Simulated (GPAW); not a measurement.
# Si2Ni (Fm-3m) in GPAW: further runs, part 2 of 2

GPAW 26.7.0. The steps go on from the part before.

## Step 4: Relaxation of cell and atoms, PBEsol+D4, collinear spin, ferromagnetic start

Contents of run.py:

```python
from ase import Atoms
from ase.calculators.mixing import SumCalculator
from ase.filters import FrechetCellFilter
from ase.io import write
from ase.optimize import BFGS
from dftd4.ase import DFTD4
from gpaw import GPAW, PW, setup_paths

setup_paths.insert(0, '.')

atoms = Atoms(['Ni', 'Si', 'Si'],
              cell=[[0.0, 2.703, 2.703],
                    [2.703, 0.0, 2.703],
                    [2.703, 2.703, 0.0]],
              scaled_positions=[[0.0, 0.0, 0.0],
                                [0.75, 0.75, 0.75],
                                [0.25, 0.25, 0.25]],
              pbc=True)
atoms.set_initial_magnetic_moments([1.0, 0.0, 0.0])

calc = GPAW(mode=PW(600),
            xc='PBEsol',
            kpts={'size': (7, 7, 7), 'gamma': True},
            occupations={'name': 'fermi-dirac', 'width': 0.05},
            nbands=24,
            convergence={'density': 1e-05, 'forces': 0.0001},
            maxiter=150,
            txt='gpaw.txt')
atoms.calc = SumCalculator([calc, DFTD4(method='pbesol')])
opt = BFGS(FrechetCellFilter(atoms), trajectory='relax.traj', logfile='-')
done = opt.run(fmax=0.02, steps=60)
calc.write('gs.gpw')
write('result.traj', atoms)
print('Converged:', done)
print('Cell:', atoms.cell.cellpar().round(4))
print('Volume:', round(atoms.get_volume(), 4))
print(atoms.get_scaled_positions().round(5))
```

Potentials or basis: PAW data sets generated in the run's folder for this functional, pw.

Started as:

```console
$ gpaw-setup -f PBEsol Ni Si
$ OMP_NUM_THREADS=1 python run.py
```

gpaw.txt:

```text
__  _  _
 | _ |_)|_||  |
 |__||  | ||/\| - 26.7.0

Input parameters:
  mode=PW(ecut=600.0),
  convergence={'density': 1e-05, 'forces': 0.0001},
  kpts=MonkhorstPack(size=(7, 7, 7), gamma=True),
  maxiter=150,
  nbands=24,
  occupations=Occupations(name='fermi-dirac', width=0.05),
  xc=XC(name='PBEsol')

Diagonalizing LCAO Hamiltonian
Converting LCAO to pw mode

                    Si

           Si

       Ni

Atoms  # Å, Bohr magnetons
|   | symbol |        x |        y |        z |    initial magnetic moments |
|---|--------|----------|----------|----------|-----------------------------|
| 0 |     Ni | 0.000000 | 0.000000 | 0.000000 | ( 0.0000,  0.0000,  1.0000) |
| 1 |     Si | 4.054500 | 4.054500 | 4.054500 | ( 0.0000,  0.0000,  0.0000) |
| 2 |     Si | 1.351500 | 1.351500 | 1.351500 | ( 0.0000,  0.0000,  0.0000) |

Unit cell  # Å
[... 553 lines left out ...]
|      yes | 0.000000 | 2.685402 | 2.685402 | 3.797732 | 59.999999 |
|      yes | 2.685402 | 0.000000 | 2.685402 | 3.797732 | 59.999999 |
|      yes | 2.685402 | 2.685402 | 0.000000 | 3.797732 | 59.999999 |
[... 151 lines left out ...]
SCF iterations
|iter     | |      energy | eigst |  dens |force |  magmom |
|---------|-|-------------|-------|-------|------|---------|
|iter:   1| |  -20.781273 | -1.87 |       |      |  +0.0000|
|iter:   2| |  -20.776379 | -4.16 | -2.09 |      |  +0.0000|
|iter:   3| |  -20.773472c| -4.20 | -2.22 |      |  +0.0000|
|iter:   4| |  -20.773168c| -5.82 | -2.55 |      |  +0.0000|
|iter:   5| |  -20.772824c| -4.96 | -2.66 |      |  +0.0000|
|iter:   6| |  -20.772818c| -5.85 | -3.21 |      |  +0.0000|
|iter:   7| |  -20.772822c| -6.75 | -3.83 |      |  +0.0000|
|iter:   8| |  -20.772822c| -8.22c| -4.47 |      |  +0.0000|
|iter:   9| |  -20.772822c| -7.80c| -4.78 |      |  +0.0000|
|iter:  10| |  -20.772822c| -8.12c| -5.37c|      |  +0.0000|
|iter:  11| |  -20.772822c| -9.53c| -6.34c|-7.44c|  +0.0000|

Converged in 11 steps
Energy contributions relative to reference atoms: (reference = -57075.982251)

Energy contributions:
  Kinetic:          15.946041
  Coulomb:         -10.348304
  Zero:              0.022425
  External:          0.000000
  Xc:              -26.389510
  Entropy:          -0.006947
  Spinorbit:         0.000000
  ----------------------------
  Free energy:     -20.776295
  Extrapolated:    -20.772822
[... 47 lines left out ...]
Forces  # eV/Ang
|        x |        y |        z |
|----------|----------|----------|
|  0.00000 | -0.00000 |  0.00000 |  # Ni   0
|  0.00000 |  0.00000 |  0.00000 |  # Si   1
| -0.00000 | -0.00000 | -0.00000 |  # Si   2

# Writing to gs.gpw (mode='')
```

stdout:

```text
Step          Energy          fmax
BFGS:    0      -21.561981        0.264197
BFGS:    1      -21.564677        0.213310
BFGS:    2      -21.569535        0.005741
Converged: True
Cell: [ 3.7977  3.7977  3.7977 60.     60.     60.    ]
Volume: 38.7309
[[0.   0.   0.  ]
 [0.75 0.75 0.75]
 [0.25 0.25 0.25]]
```

Run time: 2.7 min. Hardware: 1 thread of Arm Neoverse V2, shared host; peak memory 0.25 GiB.

What came out:

```yaml
Free_energy: -21.5730 eV
Relaxed_volume: 12.91 Å³/atom
Relaxed_cell: a = 3.798 Å, b = 3.798 Å, c = 3.798 Å, α = 60.00°, β = 60.00°, γ = 60.00°
Space_group_after_relaxing_to_0.05_Å: Fm-3m (No. 225)
Energy_gained_by_relaxing: 2.5 meV/atom
Ionic_steps: 3
Pressure_after_relaxing: 0.1 GPa
Band_gap_on_the_k_mesh: none (metal or under the smearing width)
Net_moment: 0.00 μB per cell
Dispersion_energy_per_atom: -0.266 eV
```

The path:
```csv
step,energy change (eV),largest force (eV/Å),pressure (GPa),volume (Å³)
1,0.0000,0.0000,-3.22,39.50
2,-0.0027,0.0000,-2.61,39.35
3,-0.0076,0.0000,0.07,38.73
```

Final structure:
```yaml
crystal:
  lattice:
    - [0.00000, 2.68540, 2.68540]
    - [2.68540, 0.00000, 2.68540]
    - [2.68540, 2.68540, 0.00000]
  atoms:
    - { symbol: Ni, position: [0.00000, 0.00000, 0.00000] }
    - { symbol: Si, position: [0.75000, 0.75000, 0.75000] }
    - { symbol: Si, position: [0.25000, 0.25000, 0.25000] }
```

Caveat: each step starts from the last one's moments, so a moment once lost doesn't come back; the stock nickel data set gives pressures a few GPa off other programs; the real-space grid changes only in steps as the cell moves; pairwise dispersion overbinds metals, which lowers pressure and volume.

## Step 5: The runs side by side

```csv
level,gap on the mesh (eV),pressure (GPa),moment (μB),relaxed volume (Å³/atom)
PBEsol+D3(BJ),none,0.2,0.00,12.77
PBEsol+D3(BJ)+ATM,none,0.1,0.00,12.84
PBEsol+D4,none,0.1,0.00,12.91
```

Alike in all rows: task relaxation of cell and atoms; potentials or basis PAW data sets generated in the run's folder for this functional, pw; spin collinear, ferromagnetic start; cell relaxed; k mesh 7 × 7 × 7; cutoff (eV) 600; smearing fermi-dirac 0.05 eV.

Caveats: each step starts from the last one's moments, so a moment once lost doesn't come back; the stock nickel data set gives pressures a few GPa off other programs; the real-space grid changes only in steps as the cell moves; pairwise dispersion overbinds metals, which lowers pressure and volume.

Total energies depend on the potentials used, so only differences within one code and one set of settings carry meaning.
